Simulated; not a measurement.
**Two inputs for AlH3 with an Al vacancy**

This input was run with an electronic-structure code:

```yaml
crystal:
  lattice:
    - [0.0, 7.35553, 5.77509]
    - [5.38062, 0.0, 5.77509]
    - [5.38062, 7.35553, 0.0]
  atoms:
    - { symbol: Al, position: [0.25, 0.25, 0.75] }
    - { symbol: Al, position: [0.75, 0.75, 0.25] }
    - { symbol: Al, position: [0.0, 0.0, 0.5] }
    - { symbol: Al, position: [0.5, 0.5, 0.0] }
    - { symbol: Al, position: [0.14872, 0.85128, 0.93614] }
    - { symbol: Al, position: [0.35128, 0.64872, 0.56386] }
    - { symbol: Al, position: [0.85128, 0.14872, 0.06386] }
    - { symbol: Al, position: [0.31386, 0.18614, 0.10128] }
    - { symbol: Al, position: [0.81386, 0.68614, 0.60128] }
    - { symbol: Al, position: [0.18614, 0.31386, 0.39872] }
    - { symbol: Al, position: [0.68614, 0.81386, 0.89872] }
    - { symbol: H, position: [0.5, 0.0, 0.0] }
    - { symbol: H, position: [0.0, 0.5, 0.5] }
    - { symbol: H, position: [0.75, 0.25, 0.25] }
    - { symbol: H, position: [0.25, 0.75, 0.75] }
    - { symbol: H, position: [0.81215, 0.49665, 0.26555] }
    - { symbol: H, position: [0.31215, 0.99665, 0.76555] }
    - { symbol: H, position: [0.49665, 0.81215, 0.42565] }
    - { symbol: H, position: [0.99665, 0.31215, 0.92565] }
    - { symbol: H, position: [0.17565, 0.01555, 0.24665] }
    - { symbol: H, position: [0.67565, 0.51555, 0.74665] }
    - { symbol: H, position: [0.01555, 0.17565, 0.56215] }
    - { symbol: H, position: [0.51555, 0.67565, 0.06215] }
    - { symbol: H, position: [0.68785, 0.00335, 0.23445] }
    - { symbol: H, position: [0.18785, 0.50335, 0.73445] }
    - { symbol: H, position: [0.00335, 0.68785, 0.07435] }
    - { symbol: H, position: [0.50335, 0.18785, 0.57435] }
    - { symbol: H, position: [0.32435, 0.48445, 0.25335] }
    - { symbol: H, position: [0.82435, 0.98445, 0.75335] }
    - { symbol: H, position: [0.48445, 0.32435, 0.93785] }
    - { symbol: H, position: [0.98445, 0.82435, 0.43785] }
    - { symbol: H, position: [0.0183, 0.9817, 0.1119] }
    - { symbol: H, position: [0.5183, 0.4817, 0.6119] }
    - { symbol: H, position: [0.9817, 0.0183, 0.8881] }
    - { symbol: H, position: [0.4817, 0.5183, 0.3881] }
    - { symbol: H, position: [0.1381, 0.3619, 0.2317] }
    - { symbol: H, position: [0.6381, 0.8619, 0.7317] }
    - { symbol: H, position: [0.3619, 0.1381, 0.2683] }
    - { symbol: H, position: [0.8619, 0.6381, 0.7683] }
    - { symbol: H, position: [0.82625, 0.17375, 0.45125] }
    - { symbol: H, position: [0.32625, 0.67375, 0.95125] }
    - { symbol: H, position: [0.17375, 0.82625, 0.54875] }
    - { symbol: H, position: [0.67375, 0.32625, 0.04875] }
    - { symbol: H, position: [0.29875, 0.20125, 0.92375] }
    - { symbol: H, position: [0.79875, 0.70125, 0.42375] }
    - { symbol: H, position: [0.20125, 0.29875, 0.57625] }
    - { symbol: H, position: [0.70125, 0.79875, 0.07625] }
total_charge: -3
kpoints:
  mp_grid: { grid: [3, 3, 3] }
scf:
  occupations: { method: fermi_dirac, width: 0.01 }
hamiltonian:
  xc: pbe
  pseudopotentials: { kind: paw }
output:
  forces: true
  stress: true
  populations: true
  efg:
    quadrupole_moments_barn: { Al: 0.1466, H: 0.00285783 }
    contact_densities: true
basis:
  ecutwfc: "450 eV"
```

It converged. Of its output the block on the nuclei alone is shown, without the SCF iterations, energies, forces and stress (one atom of each set, the first 14 sets):

```
--- PAW observables at the nuclei: V_zz in 10²¹ V/m², potentials from the cell's mean, atoms counted from 1 ---
  atom   1  Al V_zz =    -3.254818   η = 0.4462   by run symmetry: allowed   C_q = -11.5376 MHz
            electrostatic potential = -1222.280998 V   contact ρ = 10082.773796 e/Å³
  atom   3  Al V_zz =    -3.326486   η = 0.2364   by run symmetry: allowed   C_q = -11.7916 MHz
            electrostatic potential = -1222.283235 V   contact ρ = 10082.717217 e/Å³
  atom   4  Al V_zz =    +0.437060   η = 0.3738   by run symmetry: allowed   C_q = +1.5493 MHz
            electrostatic potential = -1221.242044 V   contact ρ = 10082.251193 e/Å³
  atom   5  Al V_zz =    -1.737487   η = 0.3683   by run symmetry: allowed   C_q = -6.1590 MHz
            electrostatic potential = -1222.373332 V   contact ρ = 10081.959846 e/Å³
  atom   6  Al V_zz =    +3.561806   η = 0.1803   by run symmetry: allowed   C_q = +12.6258 MHz
            electrostatic potential = -1223.654823 V   contact ρ = 10082.516094 e/Å³
  atom   7  Al V_zz =    -4.240938   η = 0.2781   by run symmetry: allowed   C_q = -15.0332 MHz
            electrostatic potential = -1222.920183 V   contact ρ = 10082.783905 e/Å³
  atom   8  Al V_zz =    -1.510784   η = 0.7572   by run symmetry: allowed   C_q = -5.3554 MHz
            electrostatic potential = -1221.900691 V   contact ρ = 10081.821227 e/Å³
  atom  10  Al V_zz =    -1.521327   η = 0.7737   by run symmetry: allowed   C_q = -5.3928 MHz
            electrostatic potential = -1221.877027 V   contact ρ = 10081.777173 e/Å³
  atom  12  H  V_zz =    +1.747433   η = 0.0084   by run symmetry: allowed   C_q = +0.1208 MHz
            electrostatic potential = -37.469145 V   contact ρ = 3.280739 e/Å³
  atom  14  H  V_zz =    +0.683763   η = 0.0184   by run symmetry: allowed   C_q = +0.0472 MHz
            electrostatic potential = -39.098537 V   contact ρ = 2.830724 e/Å³
  atom  15  H  V_zz =    +1.725605   η = 0.0149   by run symmetry: allowed   C_q = +0.1192 MHz
            electrostatic potential = -38.099174 V   contact ρ = 3.273444 e/Å³
  atom  16  H  V_zz =    +0.419629   η = 0.0189   by run symmetry: allowed   C_q = +0.0290 MHz
            electrostatic potential = -38.626790 V   contact ρ = 2.690233 e/Å³
  atom  17  H  V_zz =    +0.770001   η = 0.2996   by run symmetry: allowed   C_q = +0.0532 MHz
            electrostatic potential = -37.295491 V   contact ρ = 2.969521 e/Å³
  atom  18  H  V_zz =    +0.814068   η = 0.3791   by run symmetry: allowed   C_q = +0.0563 MHz
            electrostatic potential = -37.977216 V   contact ρ = 3.024990 e/Å³
```

(1) Can these gradients be trusted, and how do they compare with a run on standard settings?

Answers

(1) They agree with the standard run. Against the standard input the change is `basis.ecutwfc`: not typed → 450 eV. A site carries the number of its first atom; V_zz in 10²¹ V/m².

| site | atom | V_zz standard | η standard | V_zz here | η here |
| --- | --- | --- | --- | --- | --- |
| Al3 | 3 | -3.33 | 0.24 | -3.33 | 0.24 |
| Al5 | 5 | -1.73 | 0.37 | -1.74 | 0.37 |
| Al6 | 6 | 3.56 | 0.18 | 3.56 | 0.18 |
| Al7 | 7 | -4.24 | 0.28 | -4.24 | 0.28 |
| Al8 | 8 | -1.51 | 0.75 | -1.51 | 0.76 |
| Al10 | 10 | -1.52 | 0.77 | -1.52 | 0.77 |
| H14 | 14 | 0.68 | 0.01 | 0.68 | 0.02 |
| H15 | 15 | 1.73 | 0.02 | 1.73 | 0.01 |
| H32 | 32 | -0.70 | 0.81 | -0.70 | 0.82 |
| H33 | 33 | 0.68 | 0.10 | 0.68 | 0.09 |
| H35 | 35 | 0.74 | 0.14 | 0.74 | 0.13 |
| H40 | 40 | 0.41 | 0.01 | 0.41 | 0.01 |

No V_zz moves by more than 0.01. The table leaves out 19 of the 31 sites, with |V_zz| up to 3.26; their tensors move by 0.01 at most along any direction. The statements above cover all sites. SCF iterations: 7 and 7.

On the reference run: The defect repeats with the cell of 47 atoms, so it feels its images: sites between two images don't show the values beside a lone defect, and zeros or small values of η there can come from the images' arrangement. Al and H carry a gradient in the pure host already, so the values there aren't the defect's effect alone. A uniform background compensates the cell's charge. The neighbours have not yet relaxed around the defect (largest force 2.8 eV/Å), so a real crystal will differ.

Cost: of two timed runs behind this (inputs of 47 atoms), the shorter took 43 s of wall time and the longer 49 s, on one thread of Intel Xeon Platinum 8488C (Sapphire Rapids). Launch command: `dft run input.yaml --threads 1 --pin off --max-ram 2560MiB --backend cpu --events-out ev --progress --plain --runs-dir out`. The machines were shared with other jobs. The program was a development build.
